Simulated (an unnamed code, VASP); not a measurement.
CaF2: VASP beside the unnamed code

```
Ca F
1.0
     0.00000    2.75173    2.75173
     2.73125    0.02048    2.73125
     2.73125    2.73125    0.02048
Ca F
1 2
Direct
  0.00000 0.00000 0.00000
  0.25000 0.25000 0.25000
  0.75000 0.75000 0.75000
```

Change from the starting cell: strain +0.0150 x Voigt [0, 0, 0, 1, 0, 0], atoms carried along.

Alike in both runs: task single point; functional PBEsol; k mesh 8 × 8 × 8; occupations gaussian, width 0.05 eV; no spin polarisation.

|  | VASP | unnamed code |
| --- | --- | --- |
| version | VASP 6.6.1 | unnamed code |
| potentials or method | VASP PAW PBE potentials, release 64 (Ca_sv, F) | scalar-relativistic, plane waves, PAW |
| plane-wave cutoff (eV) | 520 | 420 |
| valence electrons in the cell | 24 | 24 |

The unnamed code gave:

- gap on the k mesh at the Fermi level (eV): 7.11
- least direct gap on the mesh (eV): 7.36
- pressure (GPa): -1.9
- largest component of the traceless stress (GPa): 0.53
- rms of the force components (eV/Å): 0.014

Problem. What did VASP give for the same quantities?

Solution. gap on the k mesh at the Fermi level (eV): 7.09; least direct gap on the mesh (eV): 7.34; pressure (GPa): -1.6; largest component of the traceless stress (GPa): 0.56; rms of the force components (eV/Å): 0.016.

Atom by atom the forces differ by 0.002 eV/Å (rms over components).

Caveats: the PAW data sets were made with another functional, which shifts forces and pressure a little (VASP). A k mesh can miss the band edges.

Run times:

|  | VASP | unnamed code |
| --- | --- | --- |
| wall time | not given | 2.3 s |
| run on | 1 core | 1 thread |
| processor | AMD EPYC 7R43 (Zen 3) | not recorded |
| launch command | `mpirun -np 1 vasp_std > vasp.out` | `dft run input.yaml --threads 1 --pin off --max-ram 1228MiB --backend cpu --events-out ev --progress --plain --runs-dir out` |

Each time is that of a single run on a host shared with other jobs, which can slow it. A time includes anything else that the run computed. The unnamed code was a development build. These times show the scale of the cost.
